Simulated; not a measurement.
Runs of the program on CuCl2. The structure is tetragonal, space group I4/mmm (No. 139). The conventional cell has a = 4.510 Å, b = 4.510 Å, c = 13.720 Å, α = 90.00°, β = 90.00°, γ = 90.00°. Cu (site symmetry 4/mmm) has 4 Cl at 2.25 Å as nearest neighbours. Cl (site symmetry mmm) is surrounded by 2 Cu at 2.25 Å. Measurements of this composition are mostly on another form, of space group No. 12.

```tsv
task	level	U	cell	smearing	points for each segment of the path	hubbard projectors	double counting	gap on the mesh (eV)	pressure (GPa)
band structure	PBEsol	-	as given	fermi-dirac 0.05 eV	14	-	-	none	(a)
band structure	LDA	-	as given	fermi-dirac 0.05 eV	14	-	-	none	-1.9
density of states	PBEsol+U	Cu d U = 4 eV	as given	fermi-dirac 0.02 eV	-	ortho-atomic (the default)	fll (the default)	none	-0.7
single point	PBE	-	as given	gaussian 0.1 eV	-	-	-	none	0.3
relaxation of cell and atoms	LDA	-	relaxed	fermi-dirac 0.05 eV	-	-	-	none	0.0
```

Alike in all rows: potentials or basis built-in PAW; no spin polarisation; k mesh 8 × 8 × 8; cutoff (eV) 420.

Question: Estimate the missing entries.

Answer: (a) -0.9.

Caveats: an odd number of electrons without spin polarisation forces a metal; a magnetic or distorted state may lie lower; the run has no spin polarisation; semilocal functionals often make such compounds metallic where correlation or magnetic order opens a gap, which also shifts bond lengths (some runs); the PAW data sets come from PBE, with cores solved anew for the run's functional, which leaves a small shift of forces and pressure (some runs); U without spin polarisation on a metal has little footing (some runs); the plane-wave basis is chosen anew once the cell has moved, so the energies of steps on either side of that aren't comparable (some runs).

A gap of «none» marks a metal or a gap under the smearing width.

Timing: 5 timed runs behind this (inputs of 3 atoms) took 5.7 to 29 s of wall time each (median 12 s), on 2 threads of AMD EPYC 7R43 (Zen 3) or Intel Xeon Platinum 8259CL (Skylake/Cascade Lake). Of these: PBE single point, 5.7 s; PBEsol band structure, 12 s; LDA band structure, 12 s; LDA cell relaxation, 29 s. Launch command: `dft run input.yaml --threads 2 --pin off --max-ram 5632MiB --backend cpu --events-out ev --progress --plain --runs-dir out`. Each time covers all that its run computed. The hosts were shared with other jobs. The program was a development build.
